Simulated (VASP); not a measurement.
The system is Cu3Pd.

```xyz
4
Lattice="3.6527 0.0000 0.0000 0.0000 3.6527 0.0000 0.0000 0.0000 3.6527" Properties=species:S:1:pos:R:3 pbc="T T T"
Cu    0.0000    1.8264    1.8264
Cu    1.8264    0.0000    1.8264
Cu    1.8264    1.8264    0.0000
Pd    0.0000    0.0000    0.0000
```

The cell isn't the ideal one: cell and atoms relaxed from 0.97 times the given volume.

| Property | Result |
| --- | --- |
| Program | VASP 6.6.1 |
| Task | relaxation of cell and atoms |
| Functional | PBE |
| Potentials or basis | VASP PAW PBE potentials, release 64 (Cu, Pd) |
| Cutoff | 600 eV |
| k mesh | 9 × 9 × 9 |
| Occupations | fermi-dirac, width 0.05 eV |
| Spin | no spin polarisation |

At the start: pressure 9.8 GPa; volume 12.18 Å³/atom.

Where does the relaxation end?

Over 3 steps the energy falls by 20.9 meV/atom and the volume is 12.91 Å³/atom (+6.0 %); space group Pm-3m (No. 221, to 0.05 Å).

The path:
| step | energy change (eV) | largest force (eV/Å) | pressure (GPa) | volume (Å³) |
| --- | --- | --- | --- | --- |
| 1 | 0.0000 | 0.0000 | 9.82 | 48.74 |
| 2 | -0.0313 | 0.0000 | -6.19 | 54.19 |
| 3 | -0.0835 | 0.0000 | -0.01 | 51.65 |

Final structure:
```xyz
4
Lattice="3.7240 0.0000 0.0000 0.0000 3.7240 0.0000 0.0000 0.0000 3.7240" Properties=species:S:1:pos:R:3 pbc="T T T"
Cu    0.0000    1.8620    1.8620
Cu    1.8620    0.0000    1.8620
Cu    1.8620    1.8620    0.0000
Pd    0.0000    0.0000    0.0000
```

The PBE cell relaxation behind this (4 atoms in its input) needed 1.9 min on one MPI rank of Intel Xeon Platinum 8488C (Sapphire Rapids). Launch command: `mpirun -np 1 vasp_std > vasp.out`. The host was shared, so the time is rough.
